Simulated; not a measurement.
# Two runs on Ti

The cell is COD entry 9008517, as deposited and not checked against the literature; nothing was relaxed.

First run: DFT, r2SCAN, all-electron LAPW, scalar-relativistic.

Command: `dft run input.yaml --threads 1 --pin off --max-ram 2048MiB --backend cpu --events-out ev --progress --plain --runs-dir out` The run took 8.2 s on 1 thread of Intel(R) Xeon(R) 6975P-C (Granite Rapids), on a shared host, peak memory 0.45 GiB.

```yaml
crystal:
  lattice:
    - [2.9499978604, 0.0, 0.0]
    - [-1.4749989302, 2.5547730882, 0.0]
    - [0.0, 0.0, 4.686]
  atoms:
    - { symbol: Ti, position: [0.3333333333, 0.6666666667, 0.25] }
    - { symbol: Ti, position: [0.6666666667, 0.3333333333, 0.75] }
kpoints:
  mp_grid: { grid: [13, 13, 7] }
  band_path:
    path:
      - [0.0, 0.0, 0.0]
      - [0.5, 0.0, 0.0]
      - [0.3333333333, 0.3333333333, 0.0]
      - [0.0, 0.0, 0.0]
      - [0.0, 0.0, 0.5]
      - [0.5, 0.0, 0.5]
      - [0.3333333333, 0.3333333333, 0.5]
      - [0.0, 0.0, 0.5]
      - [0.5, 0.0, 0.5]
    npoints: 5
scf:
  occupations: { method: fermi_dirac, width: 0.08 }
hamiltonian:
  xc: r2scan
  pseudopotentials: { kind: all_electron, lapw: { basis_error: 0.0005 } }
output:
  forces: true
  stress: true
  eigenvalues: true
```

Result: converged; pressure -2.20 GPa; no gap on the k mesh; 6 SCF iterations.

The input is then changed:

```diff
@@ -8,5 +8,5 @@
     - { symbol: Ti, position: [0.6666666667, 0.3333333333, 0.75] }
 kpoints:
-  mp_grid: { grid: [13, 13, 7] }
+  mp_grid: { grid: [13, 13, 7], shift: [0.5, 0.5, 0.5] }
   band_path:
     path:
@@ -22,7 +22,7 @@
     npoints: 5
 scf:
-  occupations: { method: fermi_dirac, width: 0.08 }
+  occupations: { method: fermi_dirac, width: 0.2 }
 hamiltonian:
-  xc: r2scan
+  xc: rpbe
   pseudopotentials: { kind: all_electron, lapw: { basis_error: 0.0005 } }
 output:
```

Problem. What does the second run give?

Solution. It converged; pressure 2.34 GPa; no gap on the k mesh; 7 SCF iterations.
